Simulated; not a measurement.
# Sn: the cost of one run

Method: DFT PBE, scalar-relativistic.

### Step 1. The structure to begin with

The cell holds 4 atoms (Sn4): a = 8.852 Å, b = 4.426 Å, c = 4.426 Å, α = 97.45°, β = 97.45°, γ = 137.79°.

Coordinates:

```xyz
4
Lattice="-5.8393 5.8393 3.1876 2.9196 -2.9196 1.5938 2.9196 2.9196 -1.5938" Properties=species:S:1:pos:R:3 pbc="T T T"
Sn    0.0000    0.0000    0.0000
Sn   -2.9196    2.9196    1.5938
Sn    0.0000    2.9196    0.7969
Sn   -2.9196    5.8393    2.3907
```

The cell comes from a crystallographic database entry that wasn't checked; take it as a given geometry, which may be far from equilibrium.

### Step 2. PAW with frozen cores

Contents of input.yaml:

```yaml
crystal:
  lattice:
    - [-5.83928815, 5.83928815, 3.1876]
    - [2.919644075, -2.919644075, 1.5938]
    - [2.919644075, 2.919644075, -1.5938]
  atoms:
    - { symbol: Sn, position: [0.0, 0.0, 0.0] }
    - { symbol: Sn, position: [0.5, 0.0, 0.0] }
    - { symbol: Sn, position: [0.375, 0.25, 0.5] }
    - { symbol: Sn, position: [0.875, 0.25, 0.5] }
kpoints:
  mp_grid: { grid: [4, 7, 5] }
scf:
  occupations: { method: fermi_dirac, width: 0.08 }
hamiltonian:
  xc: pbe
  pseudopotentials: { kind: paw }
output:
  forces: true
  stress: true
md:
  timestep: 3.0
  n_steps: 20
  ensemble: nve
  temperature: 300
  initial_velocities: maxwell_boltzmann
  seed: 403491
```

Run with:

```bash
dft run input.yaml --threads 2 --pin off --max-ram 4096MiB --backend cpu --events-out ev --progress --plain --runs-dir out
```

What time and memory should one allow on 2 threads of Intel Xeon Platinum 8259CL at 2.50GHz (Skylake/Cascade Lake), shared host?

About 2.4 min, with a peak of 0.63 GiB.
